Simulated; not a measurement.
Pressure coefficients of CdCl2

```
Cd Cl
1.0
     1.92673    1.11240    5.81921
    -1.92673    1.11240    5.81921
     0.00000   -2.22479    5.81921
Cd Cl
1 2
Direct
  0.00000 0.00000 0.00000
  0.75000 0.75000 0.75000
  0.25000 0.25000 0.25000
```

The conventional cell has a = 3.853 Å, b = 3.853 Å, c = 17.458 Å, α = 90.00°, β = 90.00°, γ = 120.00°. Cd (atom 1) is surrounded by 6 Cl at 2.66 Å. Cl (atom 2) has 3 Cd at 2.66 Å as nearest neighbours.

The cell is COD entry 1011332, as deposited and not checked against the literature; nothing was relaxed. It is an old determination, and later ones may differ.

Level of theory: DFT, PBEsol, all-electron LAPW, scalar-relativistic.

The runs use a Γ-centred 8×8×8 k mesh, Fermi–Dirac smearing of 0.02 eV, basis error target 1 meV/atom, no spin polarisation.

The cell is scaled evenly with fractional coordinates held. Semilocal gaps are too small, but their slopes usually carry over better; a slope of a few tenths of an eV per unit of ln V is near zero and can change sign within a few per cent of volume.

```
V/V(cell)  P (GPa)  gap on the k mesh (eV)
   0.9400     1.88                   3.489
   0.9600     0.64                   3.411
   0.9800    -0.45                   3.336
   0.9900    -0.96                   3.300
   1.0000    -1.43                   3.264
   1.0100    -1.87                   3.229
   1.0200    -2.29                   3.195
   1.0400    -3.05                   3.127
```

(1) From the rows at 0.9900 and 1.0100, what is the bulk modulus at the cell's volume?

(2) What are the gap's volume deformation potential and pressure coefficient?

(3) Predict the row at V/V(cell) = 1.0600. How far is a linear estimate of P off?

## Answers

(1) B = −ΔP/Δln V = −[(-1.87) − (-0.96)]/0.02000 = 45.5 GPa. This is the modulus at -1.43 GPa, not at zero pressure.

(2) dEg/dln V = (3.229 − 3.300)/0.02000 = -3.55 eV, and dEg/dP = −(dEg/dln V)/B = 78 meV/GPa: pressure widens the gap.

(3) P = -3.73 GPa, gap 3.062 eV. The linear estimate P(cell) − B ln(V/V(cell)) = -4.08 GPa misses by 0.35 GPa, since the modulus falls on expansion.

Cost: 9 timed runs behind this (inputs of 3 atoms) took 16 to 39 s of wall time each (median 27 s), on one thread of Intel Xeon 6975P-C (Granite Rapids) or Intel Xeon Platinum 8488C (Sapphire Rapids). Launch command: `dft run input.yaml --threads 1 --pin off --max-ram 4096MiB --backend cpu --events-out ev --progress --plain --runs-dir out`. The hosts were shared with other jobs. The program was a development build.
